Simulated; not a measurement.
GaAgSeS (Cc) from a database structure at its r2SCAN geometry, run in a plane-wave code at 2 levels of theory. (Simulation; spin polarisation is off.)

The r2SCAN input:
```yaml
crystal:
  lattice:
    - [4.1544850668, -4.1628317856, 0.0064342187]
    - [4.1544850668, 4.1628317856, 0.0064342187]
    - [-4.0733866938, 0.0, 5.3372402002]
  atoms:
    - { symbol: Ga, position: [0.490959431, 0.2490804806, 0.4990796095] }
    - { symbol: Ga, position: [0.2490804806, 0.490959431, -0.0009203905] }
    - { symbol: Ag, position: [0.0286839049, 0.7431367463, 0.5012489914] }
    - { symbol: Ag, position: [0.7431367463, 0.0286839049, 1.0012489914] }
    - { symbol: Se, position: [0.5970832916, 0.8707767934, 0.2540754295] }
    - { symbol: Se, position: [0.8707767934, 0.5970832916, 0.7540754295] }
    - { symbol: S, position: [0.1637609831, 0.3665183692, 0.2455959695] }
    - { symbol: S, position: [0.3665183692, 0.1637609831, 0.7455959695] }
kpoints:
  mp_grid: { grid: [6, 6, 6] }
  band_path:
    path:
      - [0.0, 0.0, 0.0]
      - [0.0, 0.0, -0.5]
      - [-0.3493494466, 0.3493494466, -0.5]
      - [0.3493494466, 0.6506505534, -0.5]
      - [0.5, 0.5, -0.5]
      - [-0.5, 0.5, 0.0]
      - [0.0, 0.5, -0.5]
      - [0.0, 0.5, 0.0]
    npoints: 1
hamiltonian:
  xc: r2scan
scf:
  occupations: { method: fixed }
  n_extra_bands: 6
output:
  forces: true
  stress: true
  eigenvalues: true
```

Main results, then, where recorded, the levels near the gap in eV from the Fermi energy (columns number the bands from 0), one row a point of the path (Γ, A, I₂, I, M₂, Y, L₂, V₂):
```
Crystal: 8 atoms, lattice volume = 184.827 Å³
Symmetry: 2 space group operations
Space group: Cc (ITA 9)
```
```
Basis set: ecut = 500 eV, 4687 PW (Γ)
k-points: 68 of 216 (time reversal used)
SCF converged after 8 iterations
Free energy (F): -35560.987479 eV
Fermi energy:    7.337323 eV
--- Forces (eV/Å), atoms counted from 1 ---
  atom   1  Ga      0.00478    -0.00424      0.00074
  atom   2  Ga      0.00478      0.00424      0.00074
  atom   3  Ag    -0.00359    -0.00208      0.00014
  atom   4  Ag    -0.00359      0.00208      0.00014
  atom   5  Se      0.00251    -0.00274    -0.00060
  atom   6  Se      0.00251      0.00274    -0.00060
  atom   7  S     -0.00369      0.00260    -0.00027
  atom   8  S     -0.00369    -0.00260    -0.00027
--- Stress (GPa, compression-positive) ---
        0.043454       0.000000      -0.004829
        0.000000       0.047152       0.000000
       -0.004829       0.000000      -0.011379
  P = ⅓ Tr σ = 0.0264 GPa (0.264 kbar)
```
```tsv
band_51	band_52	band_53	band_54	band_55	band_56
-0.310	-0.304	0.000	1.191	2.920	3.532
-1.279	-0.810	-0.810	3.144	3.144	3.330
-0.914	-0.566	-0.566	2.642	2.642	4.437
-0.914	-0.566	-0.566	2.642	2.642	4.437
-0.823	-0.501	-0.501	2.420	2.420	4.115
-0.860	-0.587	-0.388	2.376	2.429	4.042
-1.425	-0.663	-0.354	2.989	3.487	4.249
-1.478	-0.888	-0.351	3.007	3.425	4.343
```

With r2SCAN the gap is 1.19 eV and direct, at Γ.

PBE0. Against the first input these blocks differ (the band path and keys that only write files left aside):
```yaml
kpoints:
  mp_grid: { grid: [4, 4, 4] }
hamiltonian:
  xc: pbe0
```

```
Basis set: ecut = 420 eV, 3599 PW (Γ)
k-points: 24 of 64 (time reversal used)
hybrid outer 1: dexx = +6.482e-2 eV, tail = 2.70e-4 eV
hybrid outer 2: dexx = +7.995e-6 eV, tail = 1.66e-7 eV, Δε = 3.23e-3 eV, ΔF = 4.71e-3 eV/Å
hybrid outer 3: dexx = +3.692e-9 eV, tail = 1.98e-9 eV, Δε = 1.81e-4 eV, ΔF = 1.95e-4 eV/Å
hybrid SCF converged: 3 outer / 15 inner (+4 warm-up)
Free energy (F): -35504.491226 eV
Fermi energy:    6.573752 eV
--- Forces (eV/Å), atoms counted from 1 ---
  atom   1  Ga      0.00430    -0.00480      0.00077
  atom   2  Ga      0.00430      0.00480      0.00077
  atom   3  Ag    -0.02146      0.01862    -0.00030
  atom   4  Ag    -0.02146    -0.01862    -0.00030
  atom   5  Se    -0.03456      0.03762    -0.00544
  atom   6  Se    -0.03456    -0.03762    -0.00544
  atom   7  S       0.05173    -0.04717      0.00497
  atom   8  S       0.05173      0.04717      0.00497
--- Stress (GPa, compression-positive) ---
        0.478138       0.000000       0.022341
        0.000000       0.477550       0.000000
        0.022341       0.000000       0.506099
  P = ⅓ Tr σ = 0.4873 GPa (4.873 kbar)
```
```tsv
band_51	band_52	band_53	band_54	band_55	band_56
-0.309	-0.305	0.000	2.433	4.185	4.975
-1.466	-0.904	-0.904	4.549	4.549	4.619
-1.017	-0.630	-0.630	4.013	4.013	5.865
-1.017	-0.630	-0.630	4.013	4.013	5.865
-0.909	-0.565	-0.565	3.775	3.775	5.549
-0.950	-0.697	-0.419	3.733	3.780	5.472
-1.516	-0.720	-0.439	4.408	4.925	5.630
-1.605	-1.000	-0.417	4.437	4.836	5.717
```

With PBE0 the gap is 2.43 eV and direct, at Γ. The mean pressure at these positions is +0.5 GPa, compression counted positive. The stress of a hybrid is loosely converged here.

The hybrids run on coarser meshes, which limits their stresses and small splittings of levels.

Totals of different functionals can't be compared.

Spin-orbit coupling is left out.

Wall-clock times with 8 atoms in the input: PBE band structure, 34 s; PBE relaxation, 43 s; r2SCAN single point, 48 s; r2SCAN relaxation, 62 s; PBE0 single point, 5.2 min. They ran on 4 threads of Arm Neoverse V1. Launch command: `dft run input.yaml --threads 4 --pin off --max-ram 5529MiB --backend cpu --events-out ev --progress --plain --runs-dir out`. This isn't a like-for-like benchmark. The hosts were shared, so the times are rough. The program was a development build.
